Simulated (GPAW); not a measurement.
**Moving the starting magnetic order in MnPt**

```cif
data_structure
_symmetry_space_group_name_H-M 'P4/mmm'
_symmetry_Int_Tables_number 123
_cell_length_a 2.8300
_cell_length_b 2.8300
_cell_length_c 3.6600
_cell_angle_alpha 90.000
_cell_angle_beta 90.000
_cell_angle_gamma 90.000
_cell_volume 29.31
loop_
_atom_site_label
_atom_site_type_symbol
_atom_site_symmetry_multiplicity
_atom_site_Wyckoff_symbol
_atom_site_fract_x
_atom_site_fract_y
_atom_site_fract_z
_atom_site_occupancy
Pt1 Pt 1 d 0.50000 0.50000 0.50000 1
Mn1 Mn 1 a 0.00000 0.00000 0.00000 1
```

Kept alike: task single point; functional PBEsol; k mesh 4 × 7 × 5; occupations fermi-dirac, width 0.05 eV. Program: GPAW, PAW data sets generated for this functional, cutoff 600 eV. The mesh is that of the run's cell of 4 atoms. No spin-orbit coupling.

```csv
starting magnetic order,largest site moment (μB),moment of the cell (μB),free energy over the lowest row (meV/atom)
afm,3.57,0.00,0.00
afm larger moments,3.57,0.00,0.00
fm,3.59,8.23,104.85
fm larger moments,3.59,8.24,104.85
nm,0.00,0.00,518.86
```

For a metal such a mesh leaves the last digits unconverged. Moments of the cell are magnitudes, and a label names the start alone. The runs hold the magnetic state that their start led to, which needn't be the lowest. The row without spin has no moments by construction. Site moments count inside each atom's sphere or projector.

**Question.** What does the starting magnetic order change here?

**Answer.** The largest site moment runs from 0.00 (nm) to 3.59 μB (fm; fm larger moments). The moment of the cell runs from 0.00 (afm; afm larger moments; nm) to 8.24 μB (fm larger moments). The free energy is lowest at afm; afm larger moments, and 518.86 meV an atom higher at nm. Starts that end at one energy have found one state: afm; afm larger moments | fm; fm larger moments.

Run times: 5 timed runs behind this (PBEsol single point; inputs of 4 atoms) needed 99 s to 3.1 min of wall time each (median 3 min), on one thread of Arm Neoverse V1. The hosts were shared, so the times are rough.
